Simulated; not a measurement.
# TaS2 (P1) in the unnamed code: convergence with n extra bands

Aim: find how far n extra bands must go before the results for TaS2 settle, at PBEsol+U. This setting moves, with any that are tied to it; all else stays.

All numbers are computed with the unnamed code; they aren't measurements. Logs are shortened: lines on timing, memory, paths and dates and some standing lists are left out, and cuts for length are marked.

### 1 The cell of the first run

The typed cell holds 3 atoms: a = 6.615 Å, b = 6.615 Å, c = 6.615 Å, α = 29.22°, β = 29.22°, γ = 29.22°.

The cell comes from a database or a generator and needn't be the stable form of this composition.

The cell isn't the ideal one: atoms moved at random, drawn with an rms of 0.05 Å.

### 2 With n extra bands 1

Contents of input.yaml:

```yaml
crystal:
  lattice:
    - [1.6688130158, 0.9634896439, 6.328413583]
    - [-1.6688130158, 0.9634896439, 6.328413583]
    - [0.0, -1.9269792878, 6.328413583]
  atoms:
    - { symbol: Ta, position: [0.16365, 0.166941, 0.169349] }
    - { symbol: S, position: [0.432773, 0.4137, 0.410522] }
    - { symbol: S, position: [0.579002, 0.569378, 0.59627] }
hamiltonian:
  xc: pbesol
  pseudopotentials: { kind: paw, source: jth, xc_functional: pbe }
  hubbard: { sites: [{ species: Ta, l: d, u_eff: 1.0 }] }
kpoints:
  mp_grid: { grid: [7, 7, 7] }
scf:
  occupations: { method: fermi_dirac, width: 0.05 }
  n_extra_bands: 1
output:
  forces: true
  stress: true
  eigenvalues: true
```

Potentials or basis: JTH PAW.

Run with:

```sh
$ dft run input.yaml --threads 2 --pin off --max-ram 5632MiB --backend cpu --events-out ev --progress --plain --runs-dir out
```

What it wrote:

```text
Warning: the checks of this Ta dataset prove no rule for summing its radial tables, as where they were carried onto another mesh than they were made on, and Gregory's rule is taken, under which a leading mesh point left out moves its sums only by what lay on the interval it spanned. That does not make them correct, and they differ from Quantum ESPRESSO's on this file; a re-export a fraction of a mesh step off can move them. hamiltonian.pseudopotentials.radial_quadrature: simpson_from_first_knot sums it by `pw.x`'s rule; on a PAW file no value gives `pw.x`'s numbers. What more to know: hamiltonian.pseudopotentials.radial_quadrature, in the input reference
Warning: the checks of this S dataset prove no rule for summing its radial tables, as where they were carried onto another mesh than they were made on, and Gregory's rule is taken, under which a leading mesh point left out moves its sums only by what lay on the interval it spanned. That does not make them correct, and they differ from Quantum ESPRESSO's on this file; a re-export a fraction of a mesh step off can move them. hamiltonian.pseudopotentials.radial_quadrature: simpson_from_first_knot sums it by `pw.x`'s rule; on a PAW file no value gives `pw.x`'s numbers. What more to know: hamiltonian.pseudopotentials.radial_quadrature, in the input reference
Warning: RAYON_NUM_THREADS=2 ignored (pool sized by the plan → 2); use --threads N
basis.fft_grid_basis auto: the FFT boxes are laid along the combinations [[1, 0, -1], [0, 1, -1], [0, 0, 1]] of the cell's own vectors, 3.338, 3.338 and 6.615 Å long. The dense box has 40×40×80 points. Along the cell's own vectors, as sized, it would have 80×80×80, 4.00 times as many. basis.fft_grid_basis: typed keeps the cell's own vectors: state it where this run's energies or levels are differenced outside the engine with another run's, or held beside a run that keeps those vectors.
Ta: projections on atomic orbitals take those of the free atom [Kr 4d10 4f14] 5s2 5p6 5d3 6s2 6p0, of charge +0.00 (hamiltonian.pseudopotentials.projection_atoms); the dataset's partial waves leave at most 2.9e-6 of an orbital's norm unspanned inside its sphere
S: projections on atomic orbitals take those of the free atom [Ne] 3s2 3p4, of charge +0.00 (hamiltonian.pseudopotentials.projection_atoms); the dataset's partial waves leave at most 4.1e-9 of an orbital's norm unspanned inside its sphere
scf.n_extra_bands = 1 over 13 filled bands (N_el = 25.0): the run solves 14 bands
Engine: dft, x86_64-unknown-linux-gnu
Pseudopotentials: kind: paw
Pseudopotential: Ta, paw, valence charge 13, recommended cutoff 1290 eV (normal), Ta.paw
Pseudopotential: S, paw, valence charge 6, recommended cutoff 780 eV (normal), S.paw
Functional definition: PBEsol
  exchange = pbesol_x
  correlation = pbesol_c
Crystal: 3 atoms, lattice volume = 61.052 Å³
Basis set: ecut = 1290 eV, 6451 PW (Γ), FFT grids on a1−a3, a2−a3, a3, exchange–correlation on 80×80×160 points (8 copies of the dense FFT grid, shifted against one another)
Bands: 14, of which v1, the nominal top of the filled ones, is band 13 counted from 1 (12 counted from 0)
Symmetry: 1 space group operations
Space group: P1 (ITA 1), of the structure as read, at distance tolerance 3.9e-5 Å
k-points: 172 of 343 (time reversal used)
Non-local potential: Ta, projectors of the file, l = 0: 2, l = 1: 2, l = 2: 2
Non-local potential: S, projectors of the file, l = 0: 2, l = 1: 2
PAW form: soft (Blöchl's): semilocal exchange-correlation on the pseudo side does not see the compensation charge
PAW frozen core: S, regenerated for the run's functional, and the local potential with it (the file was generated under x = pbe(κ = 0.804, μ = 0.2195149727645171), c = pbe(β = 0.06672455060314922))
PAW one-centre angular grid: Ta, 590 points (default); XC on 96 Gauss nodes
PAW one-centre angular grid: S, 110 points (default); XC on 64 Gauss nodes
Initial density: superposition of atomic densities (chi_scale 0.1, normalization cell, long waves of neutral atoms under a Hubbard term (reshape's long-wave potential 0.13 eV rms, cloud 2.75 Å wide))
Initial wavefunctions: pseudopotential atomic-orbital guess
Functional: x = pbesol(κ = 0.804, μ = 0.12345679012345678), c = pbesol(β = 0.046)
SCF iter   1: F=—  HF=-11542.185492 eV  |F-HF|=—  |Δ(HF+E_count)|=         —  Δρ=8.03e-2  dr2=1.36e1  ethr=3.10e-3  ⟨swp⟩=9.8  Hψ=20384  notcnv=0
preconditioner: auto → LDOS  [metal: Δε(μ)=0.003 eV  Ē_g=6.814 eV  σ=0.050 eV  W_gap=0.02  n_scr=16 (ndim 8)  ℏωp=19.6 eV  f_vac=0.014  D(μ)=3.68/eV (n_scr^D=36)  β→1.0]
SCF iter   2: F=—  HF=-11540.505244 eV  |F-HF|=—  |Δ(HF+E_count)|=    1.68e0  Δρ=3.81e-2  dr2=2.25e0  ethr=3.10e-3  ⟨swp⟩=4.7  Hψ=7204  notcnv=0
SCF iter   3: F=—  HF=-11540.100615 eV  |F-HF|=—  |Δ(HF+E_count)|=   4.05e-1  Δρ=1.37e-2  dr2=2.00e-1  ethr=3.10e-3  ⟨swp⟩=3.7  Hψ=4765  notcnv=0
SCF iter   4: F=—  HF=-11540.059484 eV  |F-HF|=—  |Δ(HF+E_count)|=   4.11e-2  Δρ=3.35e-3  dr2=7.26e-3  ethr=7.99e-4  ⟨swp⟩=3.3  Hψ=5564  notcnv=0
SCF iter   5: F=—  HF=-11540.058026 eV  |F-HF|=—  |Δ(HF+E_count)|=   1.46e-3  Δρ=1.28e-3  dr2=1.57e-3  ethr=2.90e-5  ⟨swp⟩=2.4  Hψ=4853  notcnv=0
SCF iter   6: F=—  HF=-11540.057806 eV  |F-HF|=—  |Δ(HF+E_count)|=   2.20e-4  Δρ=5.42e-4  dr2=1.95e-4  ethr=6.29e-6  ⟨swp⟩=2.1  Hψ=3635  notcnv=0
SCF iter   7: F=—  HF=-11540.057769 eV  |F-HF|=—  |Δ(HF+E_count)|=   3.76e-5  Δρ=1.87e-4  dr2=1.86e-5  ethr=7.79e-7  ⟨swp⟩=2.6  Hψ=4180  notcnv=0
SCF iter   8: F=—  HF=-11540.057766 eV  |F-HF|=—  |Δ(HF+E_count)|=   2.52e-6  Δρ=5.86e-5  dr2=1.28e-6  ethr=7.43e-8  ⟨swp⟩=2.5  Hψ=3917  notcnv=0
SCF iter   9: F=-11540.057766 eV  HF=-11540.057766 eV  |F-HF|=1.08e-8  |Δ(HF+E_count)|=   1.03e-7  Δρ=1.58e-5  dr2=9.25e-8  ethr=4.00e-10  ⟨swp⟩=8.7  Hψ=19372  notcnv=0
SCF 1 converged in 9 iterations: F = -11540.057766 eV  dr2 = 9.25e-8
SCF converged after 9 iterations
Free energy (F): -11540.057766 eV
Harris-Foulkes:  -11540.057766 eV  (|F-HF|=1.08e-8)
Internal energy: -11540.041137 eV  (E = F + TS)
E sigma→0 (E₀):  -11540.049452 eV
Entropy (-TS):   -0.016629 eV (-5.543 meV/atom)
Fermi energy:    8.781202 eV
--- Per-component energies (eV) ---
  E_band       = -212.836826
  E_kinetic    = 404.258053
  E_local      = -1060.400285  (includes V_loc(G=0)·N_el)
  E_nonlocal   = -287.285145
  E_hartree    = 639.713518
  E_xc         = -419.654502
  E_vxc        = -315.955177  (∫ρ·V_xc dr)
  E_hubbard    = 1.173685  (on-site DFT+U / exact-exchange correction)
  E_vhub       = 0.457757  (the Hubbard potential's part of the band-sum identity)
  E_paw        = -9413.733057  (= ΣΔE_a)
  E_vpaw       = -233.343756  (= ΣTr[D̂ρ^β])
  E_aug_tail   = 0.000029  (compensation charges beyond the density's cutoff)
  E_ewald      = -1404.237335
  E_core_change = 0.123901  (= ΣΔE_core)
  E_smearing   = -0.016629  (= −TS)
  E_closure    = -0.000000  (closes the sum)
  Σ components = -11540.057766   (vs F -11540.057766, Δ=0.00e0)
--- Forces (eV/Å), atoms counted from 1 ---
  atom   1  Ta     0.44176034    -0.02047007     0.10347624
  atom   2  S     -0.28263494    -0.18992711    -0.18089879
  atom   3  S     -0.15913679     0.21039869     0.07728683
  max |Σ_I F_I| component: 1.36e-4 eV/Å
--- Stress (GPa, compression-positive) ---
       -2.572344       0.473675       0.485444
        0.473675      -2.529442       1.579044
        0.485445       1.579043       0.562996
  P = ⅓ Tr σ = -1.5129 GPa (-15.129 kbar)
--- Band table (eV; the first three rows and the last of 172) ---
  k-point 0: bands = ["-59.3457", "-25.8256", "-25.7224", "-25.7079", "-5.4151", "-3.5538", "2.7440", "6.2250", "6.2800", "7.2571", "7.5050", "8.2762", "9.5242", "11.8002"]
  k-point 1: bands = ["-59.3433", "-25.8147", "-25.7736", "-25.7273", "-5.1296", "-3.4894", "3.0937", "5.4868", "6.4821", "6.5664", "7.0045", "8.2653", "9.3751", "11.6729"]
  k-point 2: bands = ["-59.3376", "-25.8998", "-25.7900", "-25.7575", "-4.4171", "-3.3308", "3.6577", "4.4491", "5.3686", "6.2600", "7.0592", "7.7742", "8.6257", "11.7776"]
  k-point 171: bands = ["-59.3326", "-26.0074", "-25.7755", "-25.7694", "-3.6943", "-3.2353", "3.0195", "4.4318", "4.9073", "5.8763", "7.3586", "7.4517", "8.3678", "12.2642"]
Occupation matrices written to <dir>
```

It took 76 s on 2 threads of Intel Xeon at 2.50GHz (Skylake/Cascade Lake), shared host; peak memory 1.4 GiB.

What came out:

- Free energy: -11540.0578 eV
- Pressure: -1.5 GPa
- Largest force: 0.454 eV/Å
- Band gap on the k mesh: none (metal or under the smearing width)

### 3 With n extra bands 2

input.yaml: that of step 2 with these lines changed.

```diff
@@ -17,3 +17,3 @@
   occupations: { method: fermi_dirac, width: 0.05 }
-  n_extra_bands: 1
+  n_extra_bands: 2
 output:
```

Potentials or basis: JTH PAW.

Run with:

```sh
$ dft run input.yaml --threads 2 --pin off --max-ram 5632MiB --backend cpu --events-out ev --progress --plain --runs-dir out
```

Wall time 79 s (2 threads of Intel Xeon at 2.50GHz (Skylake/Cascade Lake), shared host); peak memory 1.4 GiB.

What came out:

```
Free energy            : -11540.0578 eV
Pressure               : -1.5 GPa
Largest force          : 0.454 eV/Å
Band gap on the k mesh : none (metal or under the smearing width)
```

### 4 With n extra bands 4

input.yaml: that of step 3 with these lines changed.

```diff
@@ -17,3 +17,3 @@
   occupations: { method: fermi_dirac, width: 0.05 }
-  n_extra_bands: 2
+  n_extra_bands: 4
 output:
```

Run with:

```sh
$ dft run input.yaml --threads 2 --pin off --max-ram 5632MiB --backend cpu --events-out ev --progress --plain --runs-dir out
```

Run time: 91 s. Hardware: 2 threads of Intel Xeon at 2.50GHz (Skylake/Cascade Lake), shared host; peak memory 1.5 GiB.

Results:

```
Free energy            : -11540.0578 eV
Pressure               : -1.5 GPa
Largest force          : 0.454 eV/Å
Band gap on the k mesh : none (metal or under the smearing width)
```

### 5 With n extra bands 8

input.yaml: that of step 4 with these lines changed.

```diff
@@ -17,3 +17,3 @@
   occupations: { method: fermi_dirac, width: 0.05 }
-  n_extra_bands: 4
+  n_extra_bands: 8
 output:
```

Run with:

```sh
$ dft run input.yaml --threads 2 --pin off --max-ram 5632MiB --backend cpu --events-out ev --progress --plain --runs-dir out
```

It took 1.9 min on 2 threads of Intel Xeon at 2.50GHz (Skylake/Cascade Lake), shared host; peak memory 1.6 GiB.

It converged, with:

```
Free energy            : -11540.0578 eV
Pressure               : -1.5 GPa
Largest force          : 0.454 eV/Å
Band gap on the k mesh : none (metal or under the smearing width)
```

### 6 With n extra bands 16

input.yaml: that of step 5 with these lines changed.

```diff
@@ -17,3 +17,3 @@
   occupations: { method: fermi_dirac, width: 0.05 }
-  n_extra_bands: 8
+  n_extra_bands: 16
 output:
```

Potentials or basis: JTH PAW.

Run with:

```sh
$ dft run input.yaml --threads 2 --pin off --max-ram 5632MiB --backend cpu --events-out ev --progress --plain --runs-dir out
```

Wall time 2 min (2 threads of Intel Xeon at 2.50GHz (Skylake/Cascade Lake), shared host); peak memory 1.9 GiB.

It converged, with:

```yaml
Free_energy: -11540.0578 eV
Pressure: -1.5 GPa
Largest_force: 0.454 eV/Å
Band_gap_on_the_k_mesh: none (metal or under the smearing width)
```

### 7 With n extra bands 32

input.yaml: that of step 6 with these lines changed.

```diff
@@ -17,3 +17,3 @@
   occupations: { method: fermi_dirac, width: 0.05 }
-  n_extra_bands: 16
+  n_extra_bands: 32
 output:
```

Run with:

```sh
$ dft run input.yaml --threads 2 --pin off --max-ram 5632MiB --backend cpu --events-out ev --progress --plain --runs-dir out
```

Run time: 2 min. Hardware: 2 threads of Intel Xeon at 2.50GHz (Skylake/Cascade Lake), shared host; peak memory 2.4 GiB.

The run converged. Its results:

- Free energy: -11540.0578 eV
- Pressure: -1.5 GPa
- Largest force: 0.454 eV/Å
- Band gap on the k mesh: none (metal or under the smearing width)

### 8 Summary

```tsv
n extra bands	energy less the tightest run, at zero smearing (meV/atom)	SCF cycles	CPU time (s)	peak memory (GiB)
1	0.00	9	150	1.4
2	0.00	9	150	1.4
4	0.00	10	180	1.5
8	0.00	10	220	1.6
16	0.00	10	240	1.9
32	0.00	10	240	2.4
```

Against the tightest run, the energy stays within 1 meV/atom from 1 on. The tightest run that finished is the yardstick and may itself not be fully converged.

Caveats: U without spin polarisation on a metal has little footing.
